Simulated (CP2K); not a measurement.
# TaN (P1) in CP2K: reference runs

Reference runs on TaN: the cell as given.

Everything below comes from runs of CP2K 2026.2. Logs are shortened: lines on timing, memory, paths and dates and some standing lists are left out, and cuts for length are marked.

**1. The cell of the first run**

The typed cell holds 6 atoms: a = 5.510 Å, b = 5.001 Å, c = 2.911 Å, α = 75.35°, β = 103.18°, γ = 120.39°.

**2. Single point, PBE (cell sheared at random, sigma 0.1, atoms nudged by 0.01 Å)**

File tan_scf.inp:

```
&GLOBAL
  PROJECT tan_scf
  RUN_TYPE ENERGY_FORCE
  PRINT_LEVEL LOW
&END GLOBAL
&FORCE_EVAL
  METHOD QS
  STRESS_TENSOR ANALYTICAL
  &DFT
    BASIS_SET_FILE_NAME BASIS_MOLOPT_UZH
    POTENTIAL_FILE_NAME POTENTIAL_UZH
    &MGRID
      CUTOFF 450
      REL_CUTOFF 60
      NGRIDS 5
    &END MGRID
    &QS
      METHOD GPW
      EPS_DEFAULT 1.0E-10
    &END QS
    &KPOINTS
      SCHEME MONKHORST-PACK 6 6 9
      GAMMA_CENTERED T
      SYMMETRY T
      SYMMETRY_BACKEND SPGLIB
    &END KPOINTS
    &SCF
      SCF_GUESS ATOMIC
      EPS_SCF 1.0E-6
      MAX_SCF 100
      ADDED_MOS 27
      CHOLESKY OFF
      EPS_EIGVAL 1.0E-7
      &DIAGONALIZATION ON
        ALGORITHM STANDARD
      &END DIAGONALIZATION
      &MIXING ON
        METHOD BROYDEN_MIXING
        ALPHA 0.4
        BETA 1.5
        NBUFFER 8
      &END MIXING
      &SMEAR ON
        METHOD FERMI_DIRAC
        ELECTRONIC_TEMPERATURE [K] 580.226
      &END SMEAR
    &END SCF
    &XC
      &XC_FUNCTIONAL PBE
      &END XC_FUNCTIONAL
    &END XC
    &PRINT
      &KPOINTS ON
      &END KPOINTS
      &MULLIKEN ON
      &END MULLIKEN
      &MO ON
        ENERGIES T
        OCCUPATION_NUMBERS T
        &EACH
          QS_SCF 0
        &END EACH
        ADD_LAST NUMERIC
      &END MO
      &LOWDIN ON
      &END LOWDIN
      &HIRSHFELD ON
        SHAPE_FUNCTION DENSITY
      &END HIRSHFELD
      &E_DENSITY_CUBE ON
        STRIDE 1
      &END E_DENSITY_CUBE
      &V_HARTREE_CUBE ON
        STRIDE 1
      &END V_HARTREE_CUBE
      &ELF_CUBE ON
        STRIDE 1
      &END ELF_CUBE
    &END PRINT
  &END DFT
  &SUBSYS
    &CELL
      ABC 5.5103380207 5.0014457193 2.9110770073
      ALPHA_BETA_GAMMA 75.3467125190 103.1766791252 120.3911566587
      PERIODIC XYZ
    &END CELL
    &COORD
      Ta  -0.1767494283 3.1082530528 1.3962060857
      Ta  2.4935073333 1.6735353631 1.4040034822
      Ta  2.3098749172 4.7631659485 2.7937599796
      N   -1.0384367715 4.7757723996 2.7871734099
      N   1.1586068216 3.0856305903 2.7915655655
      N   -0.9911003950 1.7085906364 0.0117264327
    &END COORD
    &KIND Ta
      BASIS_SET TZVP-MOLOPT-PBE-GTH-q13
      POTENTIAL GTH-PBE-q13
    &END KIND
    &KIND N
      BASIS_SET TZVP-MOLOPT-PBE-GTH-q5
      POTENTIAL GTH-PBE-q5
    &END KIND
    &PRINT
      &ATOMIC_COORDINATES ON
      &END ATOMIC_COORDINATES
      &CELL ON
      &END CELL
      &SYMMETRY ON
      &END SYMMETRY
    &END PRINT
  &END SUBSYS
  &PRINT
    &FORCES ON
    &END FORCES
    &STRESS_TENSOR ON
    &END STRESS_TENSOR
  &END PRINT
&END FORCE_EVAL
```

Potentials or basis: POTENTIAL_UZH Ta GTH-PBE-q13, N GTH-PBE-q5; TZVP-MOLOPT-PBE-GTH basis.

Run with:

```
> OMP_NUM_THREADS=1 cp2k.psmp -i tan_scf.inp -o tan_scf.out
```

tan_scf.out:

```text

 CP2K| version string:                                       CP2K version 2026.2
 CP2K| Input file name                                               tan_scf.inp

 GLOBAL| Force Environment number                                              1
 GLOBAL| Basis set file name                                    BASIS_MOLOPT_UZH
 GLOBAL| Potential file name                                       POTENTIAL_UZH
 GLOBAL| MM Potential file name                                     MM_POTENTIAL
 GLOBAL| Coordinate file name                                      __STD_INPUT__
 GLOBAL| Method name                                                        CP2K
 GLOBAL| Project name                                                    tan_scf
 GLOBAL| Run type                                                   ENERGY_FORCE
 GLOBAL| FFT library                                                       FFTW3
[... 8 lines left out ...]
 GLOBAL| CPU model name                                                  UNKNOWN

 CELL| Volume [angstrom^3]:                                            66.471146
 CELL| Vector a [angstrom]:       5.510     0.000     0.000   |a| =     5.510338
 CELL| Vector b [angstrom]:      -2.530     4.314     0.000   |b| =     5.001446
 CELL| Vector c [angstrom]:      -0.664     0.465     2.796   |c| =     2.911077
 CELL| Angle (b,c), alpha [degree]:                                    75.346713
 CELL| Angle (a,c), beta  [degree]:                                   103.176679
 CELL| Angle (a,b), gamma [degree]:                                   120.391157
 CELL| Numerically orthorhombic:                                              NO
 CELL| Periodicity                                                           XYZ

 CELL_REF| Volume [angstrom^3]:                                        66.471146
 CELL_REF| Vector a [angstrom     5.510     0.000     0.000   |a| =     5.510338
 CELL_REF| Vector b [angstrom    -2.530     4.314     0.000   |b| =     5.001446
 CELL_REF| Vector c [angstrom    -0.664     0.465     2.796   |c| =     2.911077
 CELL_REF| Angle (b,c), alpha [degree]:                                75.346713
 CELL_REF| Angle (a,c), beta  [degree]:                               103.176679
 CELL_REF| Angle (a,b), gamma [degree]:                               120.391157
 CELL_REF| Numerically orthorhombic:                                          NO
 CELL_REF| Periodicity                                                       XYZ
[... 9 lines left out ...]
 TOTAL NUMBERS AND MAXIMUM NUMBERS

  Total number of            - Atomic kinds:                                   2
                             - Atoms:                                          6
                             - Shell sets:                                     6
                             - Shells:                                        54
                             - Primitive Cartesian functions:                 33
                             - Cartesian basis functions:                    177
                             - Spherical basis functions:                    156

  Maximum angular momentum of- Orbital basis functions:                        3
                             - Local part of the GTH pseudopotential:          2
                             - Non-local part of the GTH pseudopotential:      4

 MODULE QUICKSTEP: ATOMIC COORDINATES IN ANGSTROM

   Atom Kind Element         X             Y             Z       Z(eff)     Mass
      1    1 Ta   73     -0.176749      3.108253      1.396206  13.0000 180.9479
      2    1 Ta   73      2.493507      1.673535      1.404003  13.0000 180.9479
      3    1 Ta   73      2.309875      4.763166      2.793760  13.0000 180.9479
      4    2 N     7     -1.038437      4.775772      2.787173   5.0000  14.0067
      5    2 N     7      1.158607      3.085631      2.791566   5.0000  14.0067
      6    2 N     7     -0.991100      1.708591      0.011726   5.0000  14.0067

 Crystal Symmetry Information
       International Symbol:                                                  P1
       Point Group Symbol:                                                     1
       Schoenflies Symbol:                                                  C1^1
       Number of Symmetry Operations:                                          1

 SCF PARAMETERS         Density guess:                                    ATOMIC
[... 9 lines left out ...]
                        --------------------------------------------------------
                        level_shift [a.u.]:                             0.000000
                        added MOs                                        27    0
                        --------------------------------------------------------
                        Mixing method:                            BROYDEN_MIXING
[... 11 lines left out ...]
 *******************************************************************************
 BRILLOUIN| K-point scheme                                        Monkhorst-Pack
 BRILLOUIN| K-Point grid                                             6    6    9
[... 55 lines left out ...]
 Number of molecular orbitals:                                                54

 Number of orbital functions:                                                156
 Number of independent orbital functions:                                    156

 SCF WAVEFUNCTION OPTIMIZATION

  Step     Update method      Time    Convergence         Total energy    Change
  ------------------------------------------------------------------------------
     1 NoMix/Diag. 0.40E+00   14.5     0.92349536      -206.6152115160 -2.07E+02
     2 Broy./Diag. 0.40E+00   13.6     0.17936808      -202.4985506690  4.12E+00
     3 Broy./Diag. 0.40E+00   13.6     0.12212827      -204.3850407221 -1.89E+00
     4 Broy./Diag. 0.40E+00   13.5     0.01464549      -204.6880530561 -3.03E-01
     5 Broy./Diag. 0.40E+00   13.7     0.01184706      -204.4440919138  2.44E-01
     6 Broy./Diag. 0.40E+00   13.6     0.00388388      -204.4927020082 -4.86E-02
     7 Broy./Diag. 0.40E+00   13.7     0.00096267      -204.5031924304 -1.05E-02
     8 Broy./Diag. 0.40E+00   13.7     0.00059929      -204.5152096133 -1.20E-02
     9 Broy./Diag. 0.40E+00   13.7     0.00025359      -204.5164189919 -1.21E-03
    10 Broy./Diag. 0.40E+00   13.6     0.00004584      -204.5171469286 -7.28E-04
    11 Broy./Diag. 0.40E+00   13.7     0.00004343      -204.5168693593  2.78E-04
    12 Broy./Diag. 0.40E+00   13.6     0.00000694      -204.5168657027  3.66E-06
    13 Broy./Diag. 0.40E+00   13.6     0.00000669      -204.5168815358 -1.58E-05
    14 Broy./Diag. 0.40E+00   13.6     0.00000163      -204.5168843101 -2.77E-06
    15 Broy./Diag. 0.40E+00   13.6     0.00000056      -204.5168812468  3.06E-06

  *** SCF run converged in    15 steps ***

  Electronic density on regular grids:        -53.9999999989        0.0000000011
  Core density on regular grids:               53.9999999950       -0.0000000050
  Total charge density on r-space grids:       -0.0000000039
  Total charge density g-space grids:          -0.0000000039

  Overlap energy of the core charge distribution:               0.00000084443630
  Self energy of the core charge distribution:               -334.45194441678927
  Core Hamiltonian energy:                                     78.70747267973596
  Hartree energy:                                              79.79110310739946
  Exchange-correlation energy:                                -28.56298792495283
  Electronic entropic energy:                                  -0.00052553713980
  Fermi energy:                                                 0.55095753120290

  Total energy:                                              -204.51688124681414
  Total energy (extrapolated to T->0):                       -204.51661847824423

 MO| EIGENVALUES AND OCCUPATION NUMBERS FOR K POINT 1
 MO|
 MO|  Index      Eigenvalue [a.u.]        Eigenvalue [eV]             Occupation
 MO|      1              -1.970673             -53.624742               2.000000
 MO|      2              -1.969731             -53.599114               2.000000
 MO|      3              -1.953431             -53.155548               2.000000
 MO|      4              -0.781003             -21.252179               2.000000
 MO|      5              -0.780414             -21.236132               2.000000
 MO|      6              -0.768066             -20.900130               2.000000
[... 826 lines left out ...]
 MO|     53               1.291855              35.153165               0.000000
 MO|     54               1.327699              36.128536               0.000000
 MO| Sum:                                                              54.123774
 MO| E(Fermi):            0.550958 a.u.         14.992317 eV

 [... the levels of further k-points ...]

 The electron density is written in Cube    file format to the file:

 tan_scf-ELECTRON_DENSITY-1_0.cube

 !-----------------------------------------------------------------------------!
                     Mulliken Population Analysis

 #  Atom  Element  Kind  Atomic population                           Net charge
       1     Ta       1         12.136941                              0.863059
       2     Ta       1         12.164311                              0.835689
       3     Ta       1         12.185020                              0.814980
       4     N        2          5.829195                             -0.829195
       5     N        2          5.765853                             -0.765853
       6     N        2          5.918680                             -0.918680
 # Total charge                             54.000000                  0.000000

 !-----------------------------------------------------------------------------!

 !-----------------------------------------------------------------------------!
                           Hirshfeld Charges

  #Atom  Element  Kind  Ref Charge     Population                    Net charge
      1       Ta     1      13.000         12.654                         0.346
      2       Ta     1      13.000         12.657                         0.343
      3       Ta     1      13.000         12.755                         0.245
      4       N      2       5.000          5.307                        -0.307
      5       N      2       5.000          5.326                        -0.326
      6       N      2       5.000          5.301                        -0.301

  Total Charge                                                            0.000
 !-----------------------------------------------------------------------------!

 LOWDIN POPULATION ANALYSIS

 #  Atom  Element  Kind  Atomic population                           Net charge
       1     Ta       1         13.301193                             -0.301193
       2     Ta       1         13.294119                             -0.294119
       3     Ta       1         13.064398                             -0.064398
       4     N        2          4.771960                              0.228040
       5     N        2          4.793808                              0.206192
       6     N        2          4.774522                              0.225478
 # Total charge                             54.000000                  0.000000

               ----- ELF is computed on the real space grid -----

 ELF is written in Cube    file format to the file:

 tan_scf-ELF_S1-1_0.cube

 ENERGY| Total FORCE_EVAL ( QS ) energy [hartree]           -204.516879002669924

 FORCES| Atomic forces [hartree/bohr]
 FORCES|   Atom     x               y               z               |f|
 FORCES|      1 -3.36405519E-02 -4.88971729E-02  3.45963207E-02   6.86988039E-02
 FORCES|      2  2.16354557E-02 -4.30648126E-02  5.69219257E-02   7.45840241E-02
 FORCES|      3  1.93697006E-02 -1.21585136E-02  6.95347702E-04   2.28800844E-02
 FORCES|      4 -1.25294503E-02  4.44072118E-02 -5.35273241E-02   7.06693852E-02
 FORCES|      5 -2.41268444E-03  4.29991422E-02 -4.78655217E-02   6.43883176E-02
 FORCES|      6  7.52161106E-03  1.67333151E-02  9.32650906E-03   2.05806277E-02
 FORCES| Sum    -5.59192007E-05  1.91700432E-05  1.47257390E-04
 FORCES| Total atomic force                                       1.58679509E-04

 STRESS| Analytical stress tensor [bar]
 STRESS|                        x                   y                   z
 STRESS|      x        5.24288255702E+04  -1.05146404494E+05   3.67421998209E+05
 STRESS|      y       -1.05146404494E+05   3.49667549866E+05  -3.92617284413E+05
 STRESS|      z        3.67421998209E+05  -3.92617284413E+05   5.50542458991E+05
 STRESS| 1/3 Trace                                             3.17546278142E+05
 STRESS| Determinant                                          -2.09442736972E+16

 STRESS| Eigenvectors and eigenvalues of the analytical stress tensor [bar]
 STRESS|                        1                   2                   3
 STRESS| Eigenvalues  -1.66477491228E+05   1.26780048545E+05   9.92336277110E+05
 STRESS|      x           0.797137205916      0.484957824103      0.359705690511
 STRESS|      y          -0.254212747723      0.809921522703     -0.528585854859
 STRESS|      z          -0.547675226608      0.329913679473      0.768901040614
```

Wall time 4.3 min (1 thread of Arm Neoverse V2, shared host); peak memory 0.92 GiB.

Results:

* Free energy: -5565.1873 eV
* Pressure: 31.8 GPa
* Largest force: 3.835 eV/Å
* Band gap on the k mesh: none (metal or under the smearing width)
* Mulliken charges: Ta +0.86, +0.84, +0.81; N -0.83, -0.77, -0.92 e
* Hirshfeld charges: Ta +0.35, +0.34, +0.24; N -0.31, -0.33, -0.30 e

Forces on the atoms (eV/Å):
```
Ta  -1.730 -2.514  1.779
Ta   1.113 -2.214  2.927
Ta   0.996 -0.625  0.036
N   -0.644  2.284 -2.752
N   -0.124  2.211 -2.461
N    0.387  0.860  0.480
```

Caveat: Mulliken charges move with the basis; the pressure on the cell as given is tens of GPa; the basis of atomic orbitals isn't converged, which shifts pressures, moduli and gaps; forces of over 1 eV/Å show positions far from the minimum, so gaps and moduli don't describe the material at rest. Spin-orbit coupling is left out, which matters for the levels of Ta.
